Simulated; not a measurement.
ZrPbO3 under changes of volume

One of the cells (14.912 Å³/atom); the others are scaled copies at fixed shape and fractional positions:

```
Pb Zr O
1.0
     4.20893    0.00000    0.00000
     0.00000    4.20893    0.00000
     0.00000    0.00000    4.20893
Pb Zr O
1 1 3
Direct
  0.50000 0.50000 0.50000
  0.00000 0.00000 0.00000
  0.00000 0.50000 0.00000
  0.00000 0.00000 0.50000
  0.50000 0.00000 0.00000
```

The cell is a database's computed one.

| Item | Value |
| --- | --- |
| Program | unnamed code |
| Functional | PBE |
| Potentials or basis | all-electron LAPW, scalar-relativistic |
| Cutoff | 343 eV (chosen from the basis error) |
| Basis error allowed | 0.001 eV/atom |
| k mesh | 6 × 6 × 6 |
| Occupations | fermi-dirac, width 0.05 eV |
| Spin | no spin polarisation |

| volume (Å³/atom) | energy over the lowest point (meV/atom) | pressure (GPa) | gap on the mesh (eV) |
| --- | --- | --- | --- |
| 14.018 | 15.26 | 7.8 | 2.46 |
| 14.316 | 4.27 | 4.0 | 2.41 |
| 14.614 | 0.00 | 0.6 | 2.34 |
| 14.912 | 1.76 | -2.4 | 2.28 |
| 15.211 | 8.92 | -5.2 | 2.23 |
| 15.509 | ? | ? | ? |
| 15.807 | 37.24 | -9.9 | 2.12 |

Problem. What does the run at 15.509 Å³/atom give?

Solution. Energy over the lowest point 20.91 meV/atom; pressure -7.7 GPa; gap on the mesh 2.17 eV.

Worked out: A Birch-Murnaghan fit of order 3 (a polynomial in V^(-2/3)) to the other rows has its minimum at 14.67 Å³/atom with B0 = V·E''(V) = 156 GPa and B' = 4.4. It gives 20.92 meV/atom at 15.509 Å³/atom, against the run's 20.91, and -dE/dV = -7.7 GPa, against -7.7. A straight line through the other rows of the gap, of slope -2.86 eV per unit of ln V, gives 2.17 eV, against the run's 2.17.

Energies are extrapolated to zero smearing.

Caveats: spin-orbit coupling is left out, which as a rule narrows the gap of such compounds by several tenths of an eV.

A mesh can miss the band edges.

Time and hardware: 7 timed runs behind this (PBE single point; inputs of 5 atoms) took 11 to 13 s of wall time each (median 11 s), on 4 threads of Intel Xeon Platinum 8375C (Ice Lake). Launch command: `dft run input.yaml --threads 4 --pin off --max-ram 12288MiB --backend cpu --events-out ev --progress --plain --runs-dir out`. The hosts were shared, so the times are rough. The program was a development build.
